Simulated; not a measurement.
## ZnNi: frozen-core PAW against all-electron methods

```
Zn Ni
1.0
     2.90830    0.00000    0.00000
     0.00000    2.90830    0.00000
     0.00000    0.00000    2.90830
Zn Ni
1 1
Direct
  0.50000 0.50000 0.50000
  0.00000 0.00000 0.00000
```

Atom numbers follow the list: Zn1, Ni2.

Conventional cell: a = 2.908 Å, b = 2.908 Å, c = 2.908 Å, α = 90.00°, β = 90.00°, γ = 90.00°. Zn (atom 1) is surrounded by 8 Ni at 2.52 Å. Ni (atom 2) is surrounded by 8 Zn at 2.52 Å.

The geometry is COD entry 1523806, unchecked; take it as a test cell. It is an old determination, and later ones may differ.

Methods: DFT, PBE, PAW with the program's default frozen-core files, scalar-relativistic; DFT, PBE, all-electron PAW with datasets made for the crystal, scalar-relativistic; DFT, PBE, all-electron LAPW, scalar-relativistic.

For PAW: a Γ-centred 13×13×13 k mesh, Fermi–Dirac smearing of 0.08 eV, cutoff 420 eV, spin-polarised from start moments Ni2 1.5 μB (the moments died away, and the run ended non-magnetic). The crystal-made all-electron datasets (AE datasets) take a cutoff of 300 eV at this cell. LAPW targets a basis error of 0.25 meV/atom. The runs share mesh, smearing and spin set-up. Plane-wave (PAW) pressures include the program's estimate of the Pulay term.

Stress and pressure are positive in compression.

Levels count from the Fermi level.

```json
{"quantity": "pressure (GPa)", "PAW": "-2.50", "AE datasets": "-2.50", "LAPW": "-2.51"}
{"quantity": "highest filled level at R (eV)", "PAW": "-0.553", "AE datasets": "-0.553", "LAPW": "-0.553"}
{"quantity": "lowest empty level at R (eV)", "PAW": "4.567", "AE datasets": "4.565", "LAPW": "4.564"}
{"quantity": "highest filled level at M (eV)", "PAW": "-0.580", "AE datasets": "-0.580", "LAPW": "-0.580"}
{"quantity": "lowest empty level at M (eV)", "PAW": "3.324", "AE datasets": "3.323", "LAPW": "3.323"}
```

PAW's pressure differs from the LAPW value by about 0.01 GPa or less.

Timing: 3 timed runs behind this (inputs of 2 atoms) took 23 to 78 s of wall time each, on one thread (processor not recorded). The program was a development build.
